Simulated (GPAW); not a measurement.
CsI:

```xyz
2
Lattice="4.5667 0.0000 0.0000 0.0000 4.5667 0.0000 0.0000 0.0000 4.5667" Properties=species:S:1:pos:R:3 pbc="T T T"
Cs    0.0000    0.0000    0.0000
I     2.2833    2.2833    2.2833
```

| Item | Value |
| --- | --- |
| Program | GPAW 26.7.0 |
| Task | relaxation of cell and atoms |
| Functional | revPBE |
| Potentials or basis | the program's PAW data sets (release 1.2.1) made for this functional |
| Cutoff | 600 eV |
| Basis | pw |
| k mesh | 6 × 6 × 6 |
| Occupations | fermi-dirac, width 0.05 eV |
| Spin | no spin polarisation |

At the start: pressure 1.8 GPa; volume 47.62 Å³/atom.

Question: How do energy, volume and symmetry change on relaxing?

Answer: Over 4 steps the energy falls by 41.2 meV/atom and the volume is 55.98 Å³/atom (+17.6 %); space group Pm-3m (No. 221, to 0.05 Å).

The path:
| step | energy change (eV) | largest force (eV/Å) | pressure (GPa) | volume (Å³) |
| --- | --- | --- | --- | --- |
| 1 | 0.0000 | 0.0000 | 1.78 | 95.24 |
| 2 | -0.0115 | 0.0000 | 1.61 | 96.32 |
| 3 | -0.0799 | 0.0000 | 0.24 | 109.16 |
| 4 | -0.0824 | 0.0000 | 0.05 | 111.97 |

Final structure:
```xyz
2
Lattice="4.8198 0.0000 0.0000 0.0000 4.8198 0.0000 0.0000 0.0000 4.8198" Properties=species:S:1:pos:R:3 pbc="T T T"
Cs    0.0000    0.0000    0.0000
I     2.4099    2.4099    2.4099
```

Caveat: the real-space grid changes only in steps as the cell moves; the volume moved by over 15 % at a fixed basis, so the end points are rough; the volume moved by +18 % from the deposited cell, more than functionals usually miss.

Time and hardware: the revPBE cell relaxation behind this (2 atoms in its input) needed 72 s on one thread of Arm Neoverse V1. The host was shared, so the time is rough.
